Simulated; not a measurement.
# KTaO3: the cell at several levels of theory

Aim: relax KTaO3 (cubic perovskite) with PBE and r2SCAN and see how far the functionals disagree on the cell.

Program: an electronic-structure code. PAW datasets, plane waves, zero pressure. Spin-unpolarised throughout; all numbers are computed.

### 1 Starting point

This is the cell as the run starts from it, not yet at rest; its lengths are not the crystal's.

Space group Pm-3m (No. 221), cubic; conventional cell a = 4.536 Å, 18.67 Å³ an atom. Around K lie 12 O at 3.21 Å; around Ta lie 6 O at 2.27 Å; around O lie 2 Ta at 2.27 Å and 4 K at 3.21 Å.

Coordinates:

```cif
data_structure
_symmetry_space_group_name_H-M 'Pm-3m'
_symmetry_Int_Tables_number 221
_cell_length_a 4.5365
_cell_length_b 4.5365
_cell_length_c 4.5365
_cell_angle_alpha 90.000
_cell_angle_beta 90.000
_cell_angle_gamma 90.000
_cell_volume 93.36
loop_
_atom_site_label
_atom_site_type_symbol
_atom_site_symmetry_multiplicity
_atom_site_Wyckoff_symbol
_atom_site_fract_x
_atom_site_fract_y
_atom_site_fract_z
_atom_site_occupancy
K1 K 1 a 0.00000 0.00000 0.00000 1
Ta1 Ta 1 b 0.50000 0.50000 0.50000 1
O1 O 3 c 0.50000 0.50000 0.00000 1
```

### 2 Relaxation with PBE

input.yaml reads:

```yaml
crystal:
  lattice:
    - [4.53645332, 0.0, 0.0]
    - [0.0, 4.53645332, 0.0]
    - [0.0, 0.0, 4.53645332]
  atoms:
    - { symbol: K, position: [0.0, 0.0, 0.0] }
    - { symbol: Ta, position: [0.5, 0.5, 0.5] }
    - { symbol: O, position: [0.5, 0.5, 0.0] }
    - { symbol: O, position: [0.5, 0.0, 0.5] }
    - { symbol: O, position: [0.0, 0.5, 0.5] }
kpoints:
  mp_grid: { grid: [6, 6, 6] }
hamiltonian:
  xc: pbe
scf:
  occupations: { method: fermi_dirac, width: 0.02 }
relax:
  f_tol: 0.005
  cell: {}
output:
  write_density: true
  write_potential: true
  elf: true
  volumetric_format: npy
```

Run with:

```
> dft run input.yaml --threads 2 --pin off --max-ram 20275MiB --backend cpu --events-out ev --progress --plain --runs-dir out
```

The runs that follow: r2SCAN: cell and atoms.

Q: Predict the outcome of this session. Wanted: for each run, a; volume; space group; SCF geometries.

As calculated:

| level | a (Å) | volume (Å³/atom) | space group | SCF geometries |
| --- | --- | --- | --- | --- |
| PBE | 4.024 | 13.036 | Pm-3m | 8 |
| r2SCAN | 3.990 | 12.705 | Pm-3m | 5 |

**Reading.** From the start to the first minimum the volume moved by -30.2 %. The volume runs from r2SCAN (least) to PBE (most), a spread of 2.6 %, or 0.9 % in length if all axes shared it alike. A measured a is 3.988 Å (quoted in “Understanding muon diffusion in perovskite oxides below room temperature based on harmonic transition state theory”, 2023, arxiv:2312.05755); the misses are PBE +0.9 %, r2SCAN +0.1 %. 2 values of this kind are on record in papers (3.988 to 3.989 Å); this one was drawn at random. The calculation is for a static lattice, without the thermal expansion and zero-point motion that a measured cell holds.

**Sources of the measured values.**

Potassium tantalate is a framework of corner-sharing TaO₆ octahedra, with partly covalent Ta–O bonds and K⁺ in the cavities, and its cubic cell has a reported edge of 3.989 Å, a value quoted from earlier work [1]. The stiffness of this framework appears in the elastic constants from earlier Brillouin scattering: C₁₁ = 4.344 ± 0.049, C₁₂ = 1.027 ± 0.038 and C₄₄ = 0.990 ± 0.020, in 10¹¹ N/m² [2].

Against the oxygen cage, the polar transverse optic mode is soft. Inelastic neutron scattering on single crystals gives 2.6 meV near the zone centre at 10 K [3], and a squared frequency that saturates at about 6 meV² below 10 K [2], or about 2.4 meV. Zero-point motion and anharmonicity stiffen this mode, so a static harmonic calculation can place it too low or even make it unstable.

The same softness makes the permittivity large: about 4000 at 10 K in an oxygen-annealed ceramic made from powder with 2 mol% K excess [4], and about 5700 at low temperature for a (111) substrate under EuO [5]. The latter is derived from carrier density against gate voltage, in a parallel-plate approximation, and is higher than capacitance measurements on single crystals usually give (roughly 4000 to 4500). In the ceramics, larger grains are argued to raise the permittivity [4].

Calorimetry on crushed ceramics gives a specific heat rising from about 400 J/(K kg) at 300 K to about 500 J/(K kg) at 1000 K, within 10% [4].

Room-temperature photoluminescence of a pristine crystal peaks at 3.5 eV, assigned to near-band-edge emission [1]; this is an emission energy, not an absorption threshold.

Sources

[1] "Oxygen vacancy induced electronic structure modification of KTaO$_3$" (2020, arXiv:2005.13281)
[2] "Low energy phonon spectrum and its parameterization in pure KTaO3 under 80 K" (2000, arXiv:cond-mat/0009009)
[3] "The Broad Brillouin Doublet and CP of Ktao_3 : Second Sound vs. Two-Phonon Difference Scattering" (2000, arXiv:cond-mat/0009011)
[4] "Dense and single-phase KTaO$_{3}$ ceramics obtained by spark plasma sintering" (2023, arXiv:2308.14403)
[5] "Tunable superconductivity and its origin at KTaO3 interfaces" (2023, doi:10.1038/s41467-023-36309-2)

“Understanding muon diffusion in perovskite oxides below room temperature based on harmonic transition state theory”, 2023, arxiv:2312.05755 quotes, for a bulk crystal of KTaO3: lattice constant a 3.988 Å.

Wall times with 5 atoms in the input: PBE relaxation, 6.8 s; r2SCAN relaxation, 7 s. They ran on 2 threads of AMD EPYC 7R13 (Zen 3). The times give a sense of scale, and aren't a controlled comparison. The hosts were shared, and the program was a development build.
